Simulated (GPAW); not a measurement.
Runs of GPAW 26.7.0 on TlI. The structure is cubic, space group Pm-3m (No. 221). The conventional cell has a = 4.198 Å, b = 4.198 Å, c = 4.198 Å, α = 90.00°, β = 90.00°, γ = 90.00°. Tl (site symmetry m-3m) is surrounded by 8 I at 3.64 Å. I (site symmetry m-3m) is surrounded by 8 Tl at 3.64 Å. 

| task | level | potentials or basis | cell | band path | band points | gap on the mesh (eV) | pressure (GPa) |
| --- | --- | --- | --- | --- | --- | --- | --- |
| single point | PBEsol | PAW data sets generated in the run's folder for this functional, pw | atoms moved at random, drawn with an rms of 0.05 Å | - | - | 1.49 | -0.9 |
| band structure | LDA | the program's PAW data sets (release 1.2.1) made for this functional, pw | as given | GXMGRX,MR | 100 | (a) | -2.2 |
| single point | PBEsol | PAW data sets generated in the run's folder for this functional, pw | as given | - | - | 1.49 | -0.9 |
| band structure | PBEsol | PAW data sets generated in the run's folder for this functional, pw | as given | GXMGRX,MR | 100 | 1.49 | -0.9 |

Alike in all rows: no spin polarisation; k mesh 6 × 6 × 6; cutoff (eV) 600; smearing fermi-dirac 0.05 eV.

Question: Fill in the values left out.

Answer: (a) 1.44.

Caveats: spin-orbit coupling is left out, which as a rule narrows the gap of such compounds by several tenths of an eV.

A k mesh can miss the band edges, and the runs leave out spin-orbit coupling on I, Tl.

Wall time of the runs with 2 atoms in the input: PBEsol single point (2 runs), 38 s to 2.5 min each; LDA band structure, 2 min; PBEsol band structure, 2.6 min. They ran on one thread of Intel Xeon at 2.5 GHz (Skylake/Cascade Lake). This isn't a like-for-like benchmark. The hosts were shared, so the times are rough.
